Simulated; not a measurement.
Tl₂TeCl₆ — 35Cl nuclear quadrupole resonance

Cell: a COD entry, ions relaxed with PBE at fixed cell.

Space group Fm-3m (No. 225); a = 10.1070 Å.

```csv
site,Wyckoff,site symmetry,x,y,z
Tl,8c,-43m,0.2500,0.2500,0.2500
Te,4a,m-3m,0.0000,0.0000,0.0000
Cl,24e,4m.m,0.2523,0.5000,0.5000
```

One atom of each set is listed; the run and its k-mesh use a cell of 9 atoms with edges of 7.15, 7.15, 7.15 Å.

Level of theory: DFT, PBE, plane waves and PAW, scalar-relativistic, 420 eV cutoff, Γ-centred 5×5×5 k-points, Fermi–Dirac smearing 0.02 eV.

35Cl: I = 3/2, Q = -81.12 mb (year-2017 value). Static lattice, zero field.

Question: Predict the zero-field 35Cl lines of each site.

Answer: For I = 3/2 there is one line, ν = (|C_Q|/2)(1 + η²/3)^½.

```csv
site,atoms,V_zz (10²¹ V/m²),C_Q (MHz),η,line frequencies (MHz)
Cl,6,14.62,-28.7,0.00,14.3
```

Question: And for Cl-37 (I = 3/2, Q = -63.93 mb) on Cl?

Answer: C_Q scales with Q to -22.6 MHz, with lines at 11.3 MHz.

An axis of threefold or higher order runs through Cl, so V_zz lies along it and η is zero.

Without spin–orbit coupling the gradients at and beside Te can be off by some per cent, at some sites by more.

Run time: the run behind this (9 atoms in its input) needed 34 s of wall time on one thread of AMD EPYC 7R43 (Zen 3). Command: `dft run input.yaml --threads 1 --pin off --max-ram 2560MiB --backend cpu --events-out ev --progress --plain --runs-dir out`. The host was shared with other jobs. The program was a development build.
